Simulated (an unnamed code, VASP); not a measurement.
## Two plane-wave programs on ZrSi

```
CELL_PARAMETERS angstrom
-2.64565 2.64565 2.77833
2.64565 -2.64565 2.77833
2.64565 2.64565 -2.77833
ATOMIC_POSITIONS crystal
Zr 0.75000 0.25000 0.50000
Zr 0.00000 0.00000 0.00000
Si 0.25000 0.75000 0.50000
Si 0.50000 0.50000 0.00000
```

Alike in both runs: task single point; functional PBE; k mesh 12 × 12 × 12; occupations gaussian, width 0.1 eV; no spin polarisation.

|  | VASP | unnamed code |
| --- | --- | --- |
| version | VASP 6.6.1 | unnamed code |
| potentials or method | VASP PAW PBE potentials, release 64 (Zr_sv, Si) | scalar-relativistic, plane waves, PAW |
| plane-wave cutoff (eV) | 520 | 420 |
| valence electrons in the cell | 32 | 32 |

```csv
,VASP,unnamed code,unnamed code less VASP
gap on the k mesh at the Fermi level (eV),none,none,-
pressure (GPa),-2.2,-2.2,-0.02
largest component of the traceless stress (GPa),2.64,2.64,-0.004
```

A gap of «none» marks a metal or a gap that the smearing closes.
